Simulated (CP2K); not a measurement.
# NiO under changes of volume

One of the cells (9.076 Å³/atom); the others are scaled copies at fixed shape and fractional positions:

```
CELL_PARAMETERS angstrom
2.94991 0.00000 0.00000
1.47496 2.55470 0.00000
1.47496 0.85157 2.40859
ATOMIC_POSITIONS crystal
Ni 0.00000 0.00000 0.00000
O 0.50000 0.50000 0.50000
```

| Item | Value |
| --- | --- |
| Program | CP2K 2026.2 |
| Functional | PBE |
| Potentials or basis | GTH_POTENTIALS Ni GTH-PBE-q18; POTENTIAL_UZH O GTH-PBE-q6; TZVP-MOLOPT-SR-GTH, TZVP-MOLOPT-PBE-GTH basis |
| Density cutoff | 8163 eV |
| k mesh | 11 × 11 × 11 |
| Occupations | fermi-dirac, width 0.05 eV |
| Spin | collinear spin, ferromagnetic start |
| Starting moments | [1.0, 0.0] μB |

```csv
volume (Å³/atom),energy over the lowest point (meV/atom),pressure (GPa),moment (μB per cell)
8.531,?,?,?
8.713,42.43,18.3,1.86
8.894,24.41,13.4,1.89
9.076,11.60,9.0,1.92
9.257,3.58,4.9,1.94
9.439,0.00,1.2,1.96
9.620,0.49,-2.2,1.97
```

What does the run at 8.531 Å³/atom give?

Energy over the lowest point 66.29 meV/atom; pressure 23.7 GPa; moment 1.82 μB per cell.

Worked out: A Birch-Murnaghan fit of order 3 (a polynomial in V^(-2/3)) to the other rows has its minimum at 9.51 Å³/atom with B0 = V·E''(V) = 182 GPa and B' = 3.3. It gives 66.23 meV/atom at 8.531 Å³/atom, against the run's 66.29, and -dE/dV = 23.6 GPa, against 23.7. A parabola through the other rows of the moment, of slope 0.219 μB per Å³/atom there, extrapolates to 1.82 μB, against the run's 1.82.

Energies are extrapolated to zero smearing.

Caveats: the basis of atomic orbitals isn't converged, which shifts pressures, moduli and gaps; a cell with one magnetic atom can't hold antiferromagnetic order, which such compounds often take.

Cost: 7 timed runs behind this (PBE single point; inputs of 2 atoms) took 1.9 to 4.3 min of wall time each (median 2.8 min), on one thread of Intel Xeon 6975P-C (Granite Rapids). Launch command: `OMP_NUM_THREADS=1 cp2k.psmp -i nio_eos.inp -o nio_eos.out`. The hosts were shared with other jobs, which can slow a run.
